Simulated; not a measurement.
The system is LaSi3Ir.

```
CELL_PARAMETERS angstrom
-2.13900 2.13900 4.91500
2.13900 -2.13900 4.91500
2.13900 2.13900 -4.91500
ATOMIC_POSITIONS crystal
Ir 0.65530 0.65530 0.00000
La 0.00000 0.00000 0.00000
Si 0.41120 0.41120 0.00000
Si 0.26150 0.76150 0.50000
Si 0.76150 0.26150 0.50000
```

| Property | Result |
| --- | --- |
| Program | unnamed code |
| Task | single point |
| Functional | PBEsol |
| Potentials or basis | built-in PAW |
| Cutoff | 420 eV (not typed: the program's choice for these potentials) |
| k mesh | 9 × 9 × 9 |
| Occupations | fermi-dirac, width 0.05 eV |
| Spin | no spin polarisation |

On this cell: pressure -1.6 GPa; largest force 0.309 eV/Å; band gap on the k mesh none (metal or under the smearing width).

The same run follows on a disturbed copy (atoms moved at random, drawn with an rms of 0.05 Å):

```
Ir La Si
1.0
    -2.13900    2.13900    4.91500
     2.13900   -2.13900    4.91500
     2.13900    2.13900   -4.91500
Ir La Si
1 1 3
Direct
  0.65579 0.64768 0.99085
  0.99459 0.00052 0.99715
  0.41088 0.41633 0.00019
  0.25210 0.77045 0.50097
  0.75035 0.25859 0.49414
```

What does the disturbed cell give?

The energy (extrapolated to zero smearing) moves by +7.8 meV/atom; pressure -0.8 GPa; largest force 0.982 eV/Å; band gap on the k mesh none (metal or under the smearing width).

Forces in eV/Å, atoms in the order of the input:
```
Ir   0.658 -0.430 -0.588
La  -0.047  0.028 -0.168
Si  -0.058 -0.040 -0.080
Si  -0.087  0.430  0.273
Si  -0.466  0.013  0.563
```

Stress tensor (GPa, compression positive):
```
-0.35  0.07 -1.02
 0.07 -0.95  0.64
-1.02  0.64 -1.18
```

Caveats: the PAW data sets come from PBE, with cores solved anew for the run's functional, which leaves a small shift of forces and pressure.

Time and hardware: of two timed runs behind this (PBEsol single point; inputs of 5 atoms), the shorter took 10 s of wall time and the longer 47 s, on 2 threads of Intel Xeon Platinum 8375C (Ice Lake). Launch command: `dft run input.yaml --threads 2 --pin off --max-ram 5632MiB --backend cpu --events-out ev --progress --plain --runs-dir out`. The hosts were shared, so the times are rough. The program was a development build.
